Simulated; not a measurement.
# K2Te: a listed cell, distorted in several ways

A set of self-consistent runs on K2Te under moves of single atoms, further strains and shifts, swapped elements, distortions that keep the symmetry, to map its energy surface near the listed cell.

Program: an electronic-structure code. Level of theory: DFT PBE, scalar-relativistic, plane waves, PAW. These are calculated values, not measurements.

1 further run of the same task is left out (set aside as unsound or not needed).

### Step 1. Starting point

Symmetry: Fm-3m, No. 225, cubic system. The conventional cell has a = 8.152 Å, b = 8.152 Å, c = 8.152 Å, α = 90.00°, β = 90.00°, γ = 90.00°. K (site symmetry -43m) is surrounded by 4 Te at 3.53 Å. Te (site symmetry m-3m) has 8 K at 3.53 Å as nearest neighbours.

Structure file:

```cif
data_structure
_symmetry_space_group_name_H-M 'P 1'
_symmetry_Int_Tables_number 1
_cell_length_a 5.7643
_cell_length_b 5.7643
_cell_length_c 5.7643
_cell_angle_alpha 60.000
_cell_angle_beta 60.000
_cell_angle_gamma 60.000
_cell_volume 135.44
loop_
_atom_site_label
_atom_site_type_symbol
_atom_site_fract_x
_atom_site_fract_y
_atom_site_fract_z
_atom_site_occupancy
K1 K 0.25000 0.25000 0.25000 1
K2 K 0.75000 0.75000 0.75000 1
Te1 Te 0.00000 0.00000 0.00000 1
```

The structure comes from the Crystallography Open Database.

### Step 2. A change within the space group

The change: strain xx, yy, zz, yz, xz, xy = -1.7, -1.7, -1.7, +0.0, +0.0, +0.0 %.

The input, input.yaml:

```yaml
crystal:
  lattice:
    - [0.0, 4.00564824, 4.00564824]
    - [4.00564824, 0.0, 4.00564824]
    - [4.00564824, 4.00564824, 0.0]
  atoms:
    - { symbol: K, position: [0.25, 0.25, 0.25] }
    - { symbol: K, position: [0.75, 0.75, 0.75] }
    - { symbol: Te, position: [0.0, 0.0, 0.0] }
basis:
  ecutwfc: 420
kpoints:
  mp_grid: { grid: [6, 6, 6] }
hamiltonian:
  xc: pbe
scf:
  occupations: { method: gaussian, width: 0.02 }
output:
  forces: true
  stress: true
  eigenvalues: true
  write_density: true
  write_potential: true
  elf: true
  volumetric_format: npy
```

Started as:

```
$ dft run input.yaml --threads 1 --pin off --max-ram 1331MiB --backend cpu --events-out ev --progress --plain --runs-dir out
```

The log of the run, shortened:

```text
Warning: RAYON_NUM_THREADS=1 ignored (pool sized by the plan → 1); use --threads N
[...]
Pseudopotentials: kind: paw
Pseudopotential: K, paw, valence charge 9, recommended cutoff 420 eV (normal), K.paw
Pseudopotential: Te, paw, valence charge 16, recommended cutoff 420 eV (normal), Te.paw
Functional definition: PBE
[...]
Crystal: 3 atoms, lattice volume = 128.543 Å³
Basis set: ecut = 420 eV, 2565 PW (Γ), exchange–correlation on 80×80×80 points (8 copies of the dense FFT grid, shifted against one another)
Bands: 21, of which v1, the nominal top of the filled ones, is band 17 counted from 1 (16 counted from 0)
Symmetry: 48 space group operations
Space group: Fm-3m (ITA 225), of the structure as read, at distance tolerance 5.0e-5 Å
k-points: 16 of 216
[...]
SCF iter   1: F=—  HF=-10058.595278 eV  |F-HF|=—  |Δ(HF+E_count)|=         —  Δρ=3.27e-4  dr2=1.94e-4  ethr=1.77e-3  ⟨swp⟩=7.1  Hψ=1809  notcnv=0
[...]
SCF iter   6: F=-10058.594175 eV  HF=-10058.594175 eV  |F-HF|=4.60e-9  |Δ(HF+E_count)|=   1.10e-6  Δρ=1.27e-6  dr2=2.60e-9  ethr=2.94e-10  ⟨swp⟩=8.7  Hψ=2689  notcnv=0
[...]
SCF converged after 6 iterations
Free energy (F): -10058.594175 eV
[...]
E sigma→0 (E₀):  -10058.594175 eV
Fermi energy:    4.080071 eV
[...]
--- Forces (eV/Å), atoms counted from 1 ---
  atom   1  K      0.00000000    -0.00000000    -0.00000000
  atom   2  K      0.00000000     0.00000000     0.00000000
  atom   3  Te    -0.00000000     0.00000000     0.00000000
[...]
--- Stress (GPa, compression-positive) ---
        1.273918       0.000000       0.000000
       -0.000000       1.273918      -0.000000
       -0.000000      -0.000000       1.273918
  P = ⅓ Tr σ = 1.2739 GPa (12.739 kbar)
--- Band table (eV; the first three rows and the last of 16) ---
  k-point 0: bands = ["-31.2412", "-31.2412", "-31.2412", "-31.2363", "-31.2363", "-26.5126", "-26.4795", "-10.0760", "-10.0760", "-10.0760", "-9.9507", "-9.9507", "-9.9507", "-5.6470", "2.8360", "2.8360", "2.8360", "5.2448", "7.9246", "7.9246", "9.6543"]
[...]
```

It took 2.1 s on 1 thread of an x86-64 CPU, shared host; peak memory 0.42 GiB.

The maps below are laid out on this run's own conventional cell (a, b, c = 8.011, 8.011, 8.011 Å).

Density in a lattice plane of the grid's cell (edges 8.01 and 8.01 Å, at 0.250 of the third edge), which holds K.

Values in e/Å³, 12 rows by 12 columns:
```
0.04 0.03 0.05 0.08 0.05 0.03 0.04 0.03 0.05 0.08 0.05 0.03
0.02 0.05 0.56 1.88 0.56 0.05 0.02 0.05 0.56 1.88 0.56 0.05
0.02 0.08 1.88 4.21 1.88 0.08 0.02 0.08 1.88 4.21 1.88 0.08
0.02 0.05 0.56 1.88 0.56 0.05 0.02 0.05 0.56 1.88 0.56 0.05
0.04 0.03 0.05 0.08 0.05 0.03 0.04 0.03 0.05 0.08 0.05 0.03
0.05 0.04 0.02 0.02 0.02 0.04 0.05 0.04 0.02 0.02 0.02 0.04
0.04 0.03 0.05 0.08 0.05 0.03 0.04 0.03 0.05 0.08 0.05 0.03
0.02 0.05 0.56 1.88 0.56 0.05 0.02 0.05 0.56 1.88 0.56 0.05
0.02 0.08 1.88 4.21 1.88 0.08 0.02 0.08 1.88 4.21 1.88 0.08
0.02 0.05 0.56 1.88 0.56 0.05 0.02 0.05 0.56 1.88 0.56 0.05
0.04 0.03 0.05 0.08 0.05 0.03 0.04 0.03 0.05 0.08 0.05 0.03
0.05 0.04 0.02 0.02 0.02 0.04 0.05 0.04 0.02 0.02 0.02 0.04
```
Columns run along the first of these edges and rows up along the second, over one cell in 12 and 12 even steps from the bottom left corner. Atoms in the plane (fractional): K at (0.25, 0.25), K at (0.75, 0.75), K at (0.25, 0.75), K at (0.75, 0.25).

ELF in the same plane.

Values, 12 rows by 12 columns:
```
0.49 0.15 0.04 0.16 0.04 0.15 0.49 0.15 0.04 0.16 0.04 0.15
0.08 0.04 0.77 0.88 0.77 0.04 0.08 0.04 0.77 0.88 0.77 0.04
0.01 0.16 0.88 0.61 0.88 0.16 0.01 0.16 0.88 0.61 0.88 0.16
0.08 0.04 0.77 0.88 0.77 0.04 0.08 0.04 0.77 0.88 0.77 0.04
0.49 0.15 0.04 0.16 0.04 0.15 0.49 0.15 0.04 0.16 0.04 0.15
0.64 0.49 0.08 0.01 0.08 0.49 0.64 0.49 0.08 0.01 0.08 0.49
0.49 0.15 0.04 0.16 0.04 0.15 0.49 0.15 0.04 0.16 0.04 0.15
0.08 0.04 0.77 0.88 0.77 0.04 0.08 0.04 0.77 0.88 0.77 0.04
0.01 0.16 0.88 0.61 0.88 0.16 0.01 0.16 0.88 0.61 0.88 0.16
0.08 0.04 0.77 0.88 0.77 0.04 0.08 0.04 0.77 0.88 0.77 0.04
0.49 0.15 0.04 0.16 0.04 0.15 0.49 0.15 0.04 0.16 0.04 0.15
0.64 0.49 0.08 0.01 0.08 0.49 0.64 0.49 0.08 0.01 0.08 0.49
```
Columns run along the first of these edges and rows up along the second, over one cell in 12 and 12 even steps from the bottom left corner. Atoms in the plane (fractional): K at (0.25, 0.25), K at (0.75, 0.75), K at (0.25, 0.75), K at (0.75, 0.25).

Both are smooth fields of the valence electrons: close to the nuclei they are not physical.

The highest ELF values outside the cores: 0.77 beside Te, off the lines to its neighbours, 1.5 Å from Te.

### Step 3. A distortion that keeps the symmetry

Against the listed cell: strain xx, yy, zz, yz, xz, xy = +5.0, +5.0, +5.0, +0.0, +0.0, +0.0 %.

The input, input.yaml:

```yaml
crystal:
  lattice:
    - [0.0, 4.27821036, 4.27821036]
    - [4.27821036, 0.0, 4.27821036]
    - [4.27821036, 4.27821036, 0.0]
  atoms:
    - { symbol: K, position: [0.25, 0.25, 0.25] }
    - { symbol: K, position: [0.75, 0.75, 0.75] }
    - { symbol: Te, position: [0.0, 0.0, 0.0] }
basis:
  ecutwfc: 420
kpoints:
  mp_grid: { grid: [6, 6, 6] }
hamiltonian:
  xc: pbe
scf:
  occupations: { method: gaussian, width: 0.02 }
output:
  forces: true
  stress: true
  eigenvalues: true
  populations: true
```

Started as:

```
$ dft run input.yaml --threads 1 --pin off --max-ram 1331MiB --backend cpu --events-out ev --progress --plain --runs-dir out
```

The log of the run, shortened:

```text
Warning: RAYON_NUM_THREADS=1 ignored (pool sized by the plan → 1); use --threads N
[...]
Pseudopotentials: kind: paw
Pseudopotential: K, paw, valence charge 9, recommended cutoff 420 eV (normal), K.paw
Pseudopotential: Te, paw, valence charge 16, recommended cutoff 420 eV (normal), Te.paw
Functional definition: PBE
[...]
Crystal: 3 atoms, lattice volume = 156.609 Å³
Basis set: ecut = 420 eV, 3119 PW (Γ), exchange–correlation on 90×90×90 points (8 copies of the dense FFT grid, shifted against one another)
Bands: 21, of which v1, the nominal top of the filled ones, is band 17 counted from 1 (16 counted from 0)
Symmetry: 48 space group operations
Space group: Fm-3m (ITA 225), of the structure as read, at distance tolerance 5.4e-5 Å
k-points: 16 of 216
[...]
SCF iter   1: F=—  HF=-10058.565690 eV  |F-HF|=—  |Δ(HF+E_count)|=         —  Δρ=3.15e-4  dr2=1.80e-4  ethr=1.77e-3  ⟨swp⟩=7.6  Hψ=1872  notcnv=0
[...]
SCF iter   6: F=-10058.564790 eV  HF=-10058.564790 eV  |F-HF|=3.84e-8  |Δ(HF+E_count)|=   8.73e-7  Δρ=1.97e-6  dr2=1.06e-8  ethr=2.94e-10  ⟨swp⟩=7.9  Hψ=1633  notcnv=0
[...]
SCF converged after 6 iterations
Free energy (F): -10058.564790 eV
[...]
E sigma→0 (E₀):  -10058.564790 eV
Fermi energy:    2.717874 eV
[...]
--- Forces (eV/Å), atoms counted from 1 ---
  atom   1  K      0.00000000    -0.00000000     0.00000000
  atom   2  K      0.00000000    -0.00000000    -0.00000000
  atom   3  Te    -0.00000000     0.00000000     0.00000000
[...]
--- Stress (GPa, compression-positive) ---
       -1.174267       0.000000      -0.000000
       -0.000000      -1.174267      -0.000000
        0.000000      -0.000000      -1.174267
  P = ⅓ Tr σ = -1.1743 GPa (-11.743 kbar)
--- Band table (eV; the first three rows and the last of 16) ---
[... band rows left out ...]
[...]
--- Löwdin populations: 3 sites ---
  site symbol       q [e]
     0      K      8.3602
     1      K      8.3602
     2     Te     17.1636
  spilling = 0.003412 (of n_electrons = 34.000000)
```

Wall time 2.2 s (1 thread of an x86-64 CPU, shared host); peak memory 0.46 GiB.

By site:

| atom | Löwdin electrons |
| --- | --- |
| K1 | 8.36 |
| K2 | 8.36 |
| Te3 | 17.16 |

### Step 4. Changed: ecutwfc 350 eV

input.yaml: that of step 3 with these lines changed.

```diff
@@ -10,3 +10,3 @@
 basis:
-  ecutwfc: 420
+  ecutwfc: "350 eV"
 kpoints:
@@ -19,4 +19,3 @@
   forces: true
+  eigenvalues: true
   stress: true
-  eigenvalues: true
-  populations: true
```

Started as:

```
$ dft run input.yaml --threads 1 --pin off --max-ram 1331MiB --backend cpu --events-out ev --progress --plain --runs-dir out
```

The log of the run, shortened:

```text
Warning: basis.ecutwfc = 350 eV is below the records' recommended 420 eV, and the density's cutoff is lower with it unless basis.ecutrho_ratio is high enough to keep the records' density cutoff: compare with a run at a higher cutoff
Warning: RAYON_NUM_THREADS=1 ignored (pool sized by the plan → 1); use --threads N
[...]
Pseudopotentials: kind: paw
Pseudopotential: K, paw, valence charge 9, recommended cutoff 420 eV (normal), K.paw
Pseudopotential: Te, paw, valence charge 16, recommended cutoff 420 eV (normal), Te.paw
Functional definition: PBE
[...]
Crystal: 3 atoms, lattice volume = 156.609 Å³
Basis set: ecut = 350 eV, 2277 PW (Γ), exchange–correlation on 80×80×80 points (8 copies of the dense FFT grid, shifted against one another)
Bands: 21, of which v1, the nominal top of the filled ones, is band 17 counted from 1 (16 counted from 0)
Symmetry: 48 space group operations
Space group: Fm-3m (ITA 225), of the structure as read, at distance tolerance 5.4e-5 Å
k-points: 16 of 216
[...]
SCF iter   1: F=—  HF=-10058.562810 eV  |F-HF|=—  |Δ(HF+E_count)|=         —  Δρ=3.27e-4  dr2=1.75e-4  ethr=1.77e-3  ⟨swp⟩=7.3  Hψ=1836  notcnv=0
[...]
SCF iter   6: F=-10058.561613 eV  HF=-10058.561613 eV  |F-HF|=2.94e-8  |Δ(HF+E_count)|=   9.12e-7  Δρ=1.57e-6  dr2=7.18e-9  ethr=2.94e-10  ⟨swp⟩=7.8  Hψ=1608  notcnv=0
[...]
SCF converged after 6 iterations
Free energy (F): -10058.561613 eV
[...]
E sigma→0 (E₀):  -10058.561613 eV
Fermi energy:    2.717968 eV
[...]
--- Forces (eV/Å), atoms counted from 1 ---
  atom   1  K     -0.00000000     0.00000000    -0.00000000
  atom   2  K     -0.00000000     0.00000000     0.00000000
  atom   3  Te    -0.00000000     0.00000000     0.00000000
[...]
--- Stress (GPa, compression-positive) ---
       -1.172916       0.000000      -0.000000
        0.000000      -1.172916      -0.000000
        0.000000       0.000000      -1.172916
  P = ⅓ Tr σ = -1.1729 GPa (-11.729 kbar)
--- Band table (eV; the first three rows and the last of 16) ---
  k-point 0: bands = ["-32.4887", "-32.4887", "-32.4887", "-32.4860", "-32.4860", "-28.0947", "-28.0811", "-11.6108", "-11.6108", "-11.6108", "-11.5437", "-11.5437", "-11.5437", "-6.6863", "1.7587", "1.7587", "1.7587", "3.6591", "6.6731", "6.6731", "7.7560"]
[...]
```

Wall time 1.4 s (1 thread of an x86-64 CPU, shared host); peak memory 0.43 GiB.

| run | ending | energy change | pressure (GPa) | gap (eV) | force (eV/Å) | cycles | time |
| --- | --- | --- | --- | --- | --- | --- | --- |
| step 3 | converged | 0 | -1.2 | 1.88 | 0.00 | 6 | 2.2 s |
| variant | converged | +1.1 meV/atom | -1.2 | 1.88 | 0.00 | 6 | 1.4 s |

Changing the cutoff moves the energy by +1.1 meV/atom. The lower cutoff gives the higher energy: the smaller basis describes the state less well. The log warns that the cutoff is under what these potentials recommend, so the shift is basis error. Cost: 1.4 s against 2.2 s.

### Step 5. Substitution of an element, cell strained: K → Na, first probe

The change: Na takes all sites of K, and lengths are scaled by 0.918 as a first guess of the size; strain xx, yy, zz, yz, xz, xy = +1.3, +1.3, +1.3, +0.0, +0.0, +0.0 %.

The input, input.yaml:

```yaml
crystal:
  lattice:
    - [0.0, 3.7904175176, 3.7904175176]
    - [3.7904175176, 0.0, 3.7904175176]
    - [3.7904175176, 3.7904175176, 0.0]
  atoms:
    - { symbol: Na, position: [0.25, 0.25, 0.25] }
    - { symbol: Na, position: [0.75, 0.75, 0.75] }
    - { symbol: Te, position: [0.0, 0.0, 0.0] }
basis:
  ecutwfc: 420
kpoints:
  mp_grid: { grid: [4, 4, 4] }
hamiltonian:
  xc: pbe
scf:
  occupations: { method: gaussian, width: 0.1 }
output:
  forces: true
  stress: true
  eigenvalues: true
```

Started as:

```
$ dft run input.yaml --threads 1 --pin off --max-ram 1331MiB --backend cpu --events-out ev --progress --plain --runs-dir out
```

The log of the run, shortened:

```text
Warning: RAYON_NUM_THREADS=1 ignored (pool sized by the plan → 1); use --threads N
[...]
Pseudopotentials: kind: paw
Pseudopotential: Na, paw, valence charge 9, recommended cutoff 420 eV (normal), Na.paw
Pseudopotential: Te, paw, valence charge 16, recommended cutoff 420 eV (normal), Te.paw
Functional definition: PBE
[...]
Crystal: 3 atoms, lattice volume = 108.916 Å³
Basis set: ecut = 420 eV, 2109 PW (Γ), exchange–correlation on 72×72×72 points (8 copies of the dense FFT grid, shifted against one another)
Bands: 21, of which v1, the nominal top of the filled ones, is band 17 counted from 1 (16 counted from 0)
Symmetry: 48 space group operations
Space group: Fm-3m (ITA 225), of the structure as read, at distance tolerance 4.8e-5 Å
k-points: 8 of 64
[...]
SCF iter   1: F=—  HF=-9955.549455 eV  |F-HF|=—  |Δ(HF+E_count)|=         —  Δρ=5.24e-4  dr2=2.72e-4  ethr=1.77e-3  ⟨swp⟩=5.9  Hψ=772  notcnv=0
[...]
SCF iter   7: F=-9955.548235 eV  HF=-9955.548235 eV  |F-HF|=2.08e-9  |Δ(HF+E_count)|=   9.75e-8  Δρ=9.87e-7  dr2=2.19e-9  ethr=2.94e-10  ⟨swp⟩=5.2  Hψ=646  notcnv=0
[...]
SCF converged after 7 iterations
Free energy (F): -9955.548235 eV
[...]
E sigma→0 (E₀):  -9955.548235 eV
Fermi energy:    2.948778 eV
[...]
--- Forces (eV/Å), atoms counted from 1 ---
  atom   1  Na     0.00000000    -0.00000000     0.00000000
  atom   2  Na    -0.00000000    -0.00000000    -0.00000000
  atom   3  Te    -0.00000000     0.00000000    -0.00000000
[...]
--- Stress (GPa, compression-positive) ---
       -1.534242      -0.000000       0.000000
       -0.000000      -1.534242       0.000000
        0.000000      -0.000000      -1.534242
  P = ⅓ Tr σ = -1.5342 GPa (-15.342 kbar)
--- Band table (eV; the first three rows and the last of 8) ---
  k-point 0: bands = ["-49.2408", "-49.2394", "-32.5423", "-32.5423", "-32.5423", "-32.5381", "-32.5381", "-21.1626", "-21.1626", "-21.1626", "-21.1502", "-21.1502", "-21.1502", "-6.9438", "2.0542", "2.0542", "2.0542", "3.8372", "7.5390", "7.5390", "7.5390"]
[...]
```

It took 0.9 s on 1 thread of an x86-64 CPU, shared host; peak memory 0.38 GiB.

### Step 6. One element swapped, cell strained: K → Na

input.yaml: that of step 5 with these lines changed.

```diff
@@ -12,3 +12,3 @@
 kpoints:
-  mp_grid: { grid: [4, 4, 4] }
+  mp_grid: { grid: [6, 6, 6] }
 hamiltonian:
@@ -16,3 +16,3 @@
 scf:
-  occupations: { method: gaussian, width: 0.1 }
+  occupations: { method: gaussian, width: 0.02 }
 output:
@@ -21 +21,2 @@
   eigenvalues: true
+  populations: true
```

Started as:

```
$ dft run input.yaml --threads 1 --pin off --max-ram 1331MiB --backend cpu --events-out ev --progress --plain --runs-dir out
```

The log of the run, shortened:

```text
Warning: RAYON_NUM_THREADS=1 ignored (pool sized by the plan → 1); use --threads N
[...]
Pseudopotentials: kind: paw
Pseudopotential: Na, paw, valence charge 9, recommended cutoff 420 eV (normal), Na.paw
Pseudopotential: Te, paw, valence charge 16, recommended cutoff 420 eV (normal), Te.paw
Functional definition: PBE
[...]
Crystal: 3 atoms, lattice volume = 108.916 Å³
Basis set: ecut = 420 eV, 2109 PW (Γ), exchange–correlation on 72×72×72 points (8 copies of the dense FFT grid, shifted against one another)
Bands: 21, of which v1, the nominal top of the filled ones, is band 17 counted from 1 (16 counted from 0)
Symmetry: 48 space group operations
Space group: Fm-3m (ITA 225), of the structure as read, at distance tolerance 4.8e-5 Å
k-points: 16 of 216
[...]
SCF iter   1: F=—  HF=-9955.555783 eV  |F-HF|=—  |Δ(HF+E_count)|=         —  Δρ=5.14e-4  dr2=2.33e-4  ethr=1.77e-3  ⟨swp⟩=6.2  Hψ=1586  notcnv=0
[...]
SCF iter   6: F=-9955.554469 eV  HF=-9955.554469 eV  |F-HF|=8.98e-8  |Δ(HF+E_count)|=   4.42e-7  Δρ=7.02e-6  dr2=8.84e-8  ethr=2.94e-10  ⟨swp⟩=3.0  Hψ=1351  notcnv=0
[...]
SCF converged after 6 iterations
Free energy (F): -9955.554469 eV
[...]
E sigma→0 (E₀):  -9955.554469 eV
Fermi energy:    2.940934 eV
[...]
--- Forces (eV/Å), atoms counted from 1 ---
  atom   1  Na    -0.00000000     0.00000000     0.00000000
  atom   2  Na    -0.00000000     0.00000000    -0.00000000
  atom   3  Te    -0.00000000     0.00000000    -0.00000000
[...]
--- Stress (GPa, compression-positive) ---
       -1.549228       0.000000      -0.000000
        0.000000      -1.549228       0.000000
       -0.000000       0.000000      -1.549228
  P = ⅓ Tr σ = -1.5492 GPa (-15.492 kbar)
--- Band table (eV; the first three rows and the last of 16) ---
[... band rows left out ...]
[...]
--- Löwdin populations: 3 sites ---
  site symbol       q [e]
     0     Na      8.4206
     1     Na      8.4206
     2     Te     17.0807
  spilling = 0.002296 (of n_electrons = 34.000000)
```

Run time: 1.6 s. Hardware: 1 thread of an x86-64 CPU, shared host; peak memory 0.4 GiB.

Per atom:

| atom | Löwdin electrons |
| --- | --- |
| Na1 | 8.42 |
| Na2 | 8.42 |
| Te3 | 17.08 |

### Step 7. A further run, with the input changed

input.yaml: that of step 6 with these lines changed.

```diff
@@ -16,7 +16,7 @@
 scf:
-  occupations: { method: gaussian, width: 0.02 }
+  occupations: { method: fixed }
+  max_iter: 50
 output:
   forces: true
+  eigenvalues: true
   stress: true
-  eigenvalues: true
-  populations: true
```

Started as:

```
$ dft run input.yaml --threads 1 --pin off --max-ram 1331MiB --backend cpu --events-out ev --progress --plain --runs-dir out
```

The log of the run, shortened:

```text
Warning: RAYON_NUM_THREADS=1 ignored (pool sized by the plan → 1); use --threads N
[...]
Pseudopotentials: kind: paw
Pseudopotential: Na, paw, valence charge 9, recommended cutoff 420 eV (normal), Na.paw
Pseudopotential: Te, paw, valence charge 16, recommended cutoff 420 eV (normal), Te.paw
Functional definition: PBE
[...]
Crystal: 3 atoms, lattice volume = 108.916 Å³
Basis set: ecut = 420 eV, 2109 PW (Γ), exchange–correlation on 72×72×72 points (8 copies of the dense FFT grid, shifted against one another)
Bands: 21, of which v1, the nominal top of the filled ones, is band 17 counted from 1 (16 counted from 0)
Symmetry: 48 space group operations
Space group: Fm-3m (ITA 225), of the structure as read, at distance tolerance 4.8e-5 Å
k-points: 16 of 216
[...]
SCF iter   1: F=—  HF=-9955.555858 eV  |F-HF|=—  |Δ(HF+E_count)|=         —  Δρ=5.08e-4  dr2=2.29e-4  ethr=1.77e-3  ⟨swp⟩=5.0  Hψ=1321  notcnv=0  defer=24
[...]
SCF iter   6: F=-9955.554469 eV  HF=-9955.554469 eV  |F-HF|=6.72e-8  |Δ(HF+E_count)|=   3.90e-7  Δρ=6.22e-6  dr2=6.64e-8  ethr=2.94e-10  ⟨swp⟩=6.4  Hψ=1874  notcnv=0
[...]
SCF converged after 6 iterations
Free energy (F): -9955.554469 eV
[...]
E sigma→0 (E₀):  -9955.554469 eV
Fermi energy:    2.047746 eV
[...]
--- Forces (eV/Å), atoms counted from 1 ---
  atom   1  Na    -0.00000000     0.00000000     0.00000000
  atom   2  Na    -0.00000000    -0.00000000     0.00000000
  atom   3  Te    -0.00000000     0.00000000    -0.00000000
[...]
--- Stress (GPa, compression-positive) ---
       -1.549221       0.000000       0.000000
       -0.000000      -1.549221       0.000000
       -0.000000      -0.000000      -1.549221
  P = ⅓ Tr σ = -1.5492 GPa (-15.492 kbar)
--- Band table (eV; the first three rows and the last of 16) ---
  k-point 0: bands = ["-49.2376", "-49.2361", "-32.5548", "-32.5548", "-32.5548", "-32.5506", "-32.5506", "-21.1594", "-21.1594", "-21.1594", "-21.1471", "-21.1471", "-21.1471", "-6.9522", "2.0477", "2.0477", "2.0477", "3.8339", "7.5367", "7.5367", "7.5367"]
[...]
```

Wall time 1.2 s (1 thread of an x86-64 CPU, shared host); peak memory 0.39 GiB.

### Step 8. Checking the result

This run ends as converged. That alone doesn't make the input a sound one.

Fixed occupations are right only where a gap separates filled from empty bands at every k-point. This system has one (1.79 eV on the mesh), so they are sound here.

The occupations need no remedy; a run with other occupations serves as a check.

| run | ending | energy change | pressure (GPa) | gap (eV) | force (eV/Å) | cycles | time |
| --- | --- | --- | --- | --- | --- | --- | --- |
| step 6 | converged | 0 | -1.5 | 1.79 | 0.00 | 6 | 1.6 s |
| altered | converged | 0.0 meV/atom (σ→0) | -1.5 | 1.79 | 0.00 | 6 | 1.2 s |

The changed input (smearing) leaves the energy the same to the digits printed.

(Part 1 of 2 ends here.)
